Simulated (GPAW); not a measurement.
The system is HfS2.

```
CELL_PARAMETERS angstrom
3.63966 0.00000 0.00000
-1.81983 3.15204 0.00000
0.00000 0.00000 6.05556
ATOMIC_POSITIONS crystal
Hf 0.00000 0.00000 0.00000
S 0.33333 0.66667 0.23605
S 0.66667 0.33333 0.76395
```

The cell is a database's computed one.

Base run:

| Item | Value |
| --- | --- |
| Program | GPAW 26.7.0 |
| Functional | mBEEF |
| Potentials or basis | GPAW PAW data sets (gpaw-data 1.2.1) |
| Cutoff | 600 eV |
| Basis | pw |
| k mesh | 8 × 8 × 5 |
| Occupations | fermi-dirac, width 0.05 eV |
| Spin | no spin polarisation |

Its results: band gap on the k mesh 1.65 eV, indirect (least direct gap 2.37 eV).

Problem. After a change of settings the same cell gave: band gap on the k mesh 2.07 eV, indirect (least direct gap 2.98 eV). Which change was it?
A. functional from mBEEF to PBEsol; potentials or basis from GPAW PAW data sets (gpaw-data 1.2.1) to PAW data sets generated in the run's folder for this functional
B. functional from mBEEF to PBEint; potentials or basis from GPAW PAW data sets (gpaw-data 1.2.1) to PAW data sets generated in the run's folder for this functional
C. functional from mBEEF to HSE03; cutoff from 600 eV to 450 eV; k mesh from 8 × 8 × 5 to 4 × 4 × 2

Solution. C.

Caveats: some runs use coarse meshes; spin-orbit coupling is left out, which moves the levels of the heavy elements; an odd mesh through Γ misses points on the zone boundary, where band edges often lie (some runs); exact exchange converges slowly with the k mesh, and this mesh is small (some runs).

Cost: 4 timed runs behind this (inputs of 3 atoms) took 99 s to 27 min of wall time each, on one thread of various AMD EPYC and Arm Neoverse processors. For example: HSE03 single point, 27 min. The hosts were shared, so the times are rough.
